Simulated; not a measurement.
Structure optimisation: protactinium, body-centred tetragonal

The calculation used an electronic-structure code, DFT, RPBE, plane waves (420 eV) with PAW, scalar-relativistic. (PAW data from PBE, frozen cores regenerated.)

k-point mesh 13×13×11, Fermi-Dirac smearing 0.1 eV, no spin polarisation. The volume is held at 97.5 % of the element's usual volume; shape and atoms relax.

Starting structure:

```yaml
crystal:
  lattice:
    - [-1.9459632313, 1.9459632313, 1.6053576924]
    - [1.9459632313, -1.9459632313, 1.6053576924]
    - [1.9459632313, 1.9459632313, -1.6053576924]
  atoms:
    - { symbol: Pa, position: [0.0, 0.0, 0.0] }
hamiltonian:
  xc: rpbe
  pseudopotentials:
    kind: paw
    paw:
      Pa: "pseudopotentials/Pa.paw"
basis:
  ecutwfc: 420
  fft_grid_basis: typed
kpoints:
  mp_grid: { grid: [13, 13, 11], shift: [0, 0, 0] }
magnetization:
  spin_polarized: false
scf:
  occupations: { method: fermi_dirac, width: 0.1 }
relax:
  max_steps: 60
  f_tol: 0.01
  cell: { fix: [volume] }
```

What cell and pressure does it end with?

C2/m (spin ignored) with a = 3.908 Å, c = 3.185 Å (c/a = 0.815), at 3.8 GPa.

How much energy does the relaxation gain?

1.5 meV per atom.

Path of the relaxation (the plane waves are chosen anew near the end, which can shift the energy a little):

```csv
step,E − E(final) (meV/atom),V (Å³/atom),P (GPa),max force (eV/Å)
0,1.50,24.317,3.82,0.000
1,1.29,24.317,3.87,0.000
2,-0.01,24.317,3.84,0.000
3,0.00,24.317,3.84,0.000
```

The k-point mesh keeps fewer symmetry operations than the starting structure has, so the cell can leave it.

The RPBE relaxation behind this needed 13 s of wall time on 4 threads (processor not recorded). The program was a development build.
